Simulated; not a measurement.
P: competing structures

All numbers below come from an electronic-structure code, DFT PBE, scalar-relativistic, plane waves, PAW. All cells share a 420 eV cutoff and Γ-centred k meshes spaced at most 0.3 Å⁻¹ (0.19 for metals, 2π included).

These are static lattice energies at zero pressure. Larger cells and other orderings weren't all tried, so the list isn't exhaustive. The k mesh leaves about 4 meV/atom of noise in metals. Weakly bound directions are ill-defined at this level, which has no dispersion term (P Cmce, P Pmna, P R-3m, P Pm, P C2/m). No run is spin-polarised.

```tsv
#	started from	space group	atoms	V (Å³/atom)	ΔE (meV/atom)	gap on mesh (eV)	rattle test
1	black phosphorus type	Cmce (No. 64)	4	21.3	0	0.12	-
2	database cell	Pmna (No. 53)	4	133.4	11	0.91	-
3	sites of a reported C cell, changed	R-3m (No. 166)	8	32.2	12	1.70	-
4	sites of a reported C cell, changed	R-3m (No. 166)	4	35.6	13	1.85	-
5	database cell	Pm (No. 6)	10	68.1	32	1.23	-
6	sites of a reported F cell, changed	R-3m (No. 166)	2	16.1	44	0.00	-
7	database cell	Pm-3m (No. 221)	1	14.6	90	0.00	-
8	database cell	C2/m (No. 12)	8	34.5	110	3.52	-
9	database cell	P-1 (No. 2)	24	34.4	110	3.57	-
10	a random cell	P1 (No. 1)	6	21.3	127	0.29	-
11	a random cell	C2 (No. 5)	5	20.4	186	0.00	-
12	a random cell	Fmm2 (No. 42)	3	19.6	253	0.00	-
13	lonsdaleite type, changed	P6/mmm (No. 191)	2	17.2	270	0.00	-
14	dhcp type, changed	P6_3/mmc (No. 194)	4	15.1	298	0.00	-
15	samarium (9R) type, changed	R-3m (No. 166)	3	15.1	302	0.00	-
16	a rattled cell	P1 (No. 1)	5	22.4	303	0.00	-
17	hcp type, changed	P6_3/mmc (No. 194)	2	15.2	387	0.00	-
18	beta-tin type	I4_1/amd (No. 141)	2	15.0	391	0.00	-
19	simple hexagonal type	P6/mmm (No. 191)	1	14.7	436	0.00	-
20	alpha-boron type, changed	R-3m (No. 166)	12	27.7	467	0.00	-
21	graphite type, changed	P6_3/mmc (No. 194)	4	17.0	497	0.00	-
22	a random cell	I4/mmm (No. 139)	1	20.3	507	0.00	-
23	sites of a reported K cell	Cmmm (No. 65)	5	23.8	528	0.00	falls lower
24	diamond type	Fd-3m (No. 227)	2	20.6	541	0.00	-
```

2 further structures lie higher and aren't listed.

The lowest structure: Space group Cmce (No. 64), orthorhombic, a = 3.310 Å, b = 11.271 Å, c = 4.559 Å. P is coordinated by 3 P at 2.23–2.26 Å.

```cif
data_structure
_symmetry_space_group_name_H-M 'Cmce'
_symmetry_Int_Tables_number 64
_cell_length_a 3.3095
_cell_length_b 11.2715
_cell_length_c 4.5592
_cell_angle_alpha 90.000
_cell_angle_beta 90.000
_cell_angle_gamma 90.000
_cell_volume 170.07
loop_
_atom_site_label
_atom_site_type_symbol
_atom_site_symmetry_multiplicity
_atom_site_Wyckoff_symbol
_atom_site_fract_x
_atom_site_fract_y
_atom_site_fract_z
_atom_site_occupancy
P1 P 8 f 0.00000 0.90580 0.08638 1
```

The second: Space group Pmna (No. 53), orthorhombic, a = 3.303 Å, b = 34.863 Å, c = 4.635 Å. P has 3 P at 2.23–2.26 Å.

Time and hardware: 33 of the runs behind this (PBE cell relaxation) took 8.4 s to 9.1 min of wall time each (median 66 s), on 1 to 4 threads of Intel Xeon 6975P-C (Granite Rapids), where recorded. Some hosts were shared with other jobs. The program was a development build.
